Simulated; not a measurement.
## SnO₂ — O-17 NMR of the central transition

Cell: a Materials Project structure (computed, not necessarily an observed phase), atoms as given.

Space group Pnnm (No. 58); a = 4.7880, b = 4.8666, c = 3.2409 Å.

```csv
site,Wyckoff,site symmetry,x,y,z
Sn,2a,..2/m,0.5000,0.5000,0.5000
O,4g,..m,0.2919,0.3210,0.0000
```

One atom of each set is listed.

Level of theory: DFT, r2SCAN, plane waves and PAW, scalar-relativistic, 500 eV cutoff, Γ-centred 7×7×10 k-points, Fermi–Dirac smearing 0.01 eV.

O-17 has I = 5/2 and Q = -25.58 mb (Pyykkö 2018); at 11.7 T its Larmor frequency is ν₀ = 67.6 MHz. Only the quadrupole interaction is simulated: positions count from each site's isotropic chemical shift, and shift anisotropy, dipolar and J coupling are left out.

(1) Give C_Q, η, the quadrupolar product P_Q = |C_Q|(1 + η²/3)^½, the second-order isotropic shift and the breadth of the pattern (static powder) for each O site.

Answers

(1) 

```csv
site,first shell,C_Q (MHz),η,P_Q (MHz),δ_QIS (ppm),breadth (kHz)
O,3 Sn at 2.09–2.10 Å,6.80,0.11,6.81,-61.0,23.5
```

δ_QIS = −(ν_Q²/30ν₀²)[I(I+1) − 3/4](1 + η²/3) × 10⁶ ppm with ν_Q = 3|C_Q|/[2I(2I−1)]; it falls as 1/B₀² in ppm, and the breadth as 1/B₀ in kHz.

At O V_zz stands upright on the plane through its three neighbours (within 1°).

At this cell the r2SCAN pressure is -8 GPa, so with r2SCAN the cell would shrink if it were relaxed. The entry's cell may itself be off. Without spin–orbit coupling (the program notes it for Sn) the gradients can shift by some per cent, and by up to a factor of two, as the program warns.

Hardware: 1 thread of Arm Neoverse N1 (aarch64; 36 cores open to the job, memory cap 3.0 GiB, no GPU), a shared host with a load of 0.8 a core. Wall time 68 s, CPU time 68 s, peak memory 0.61 GiB.
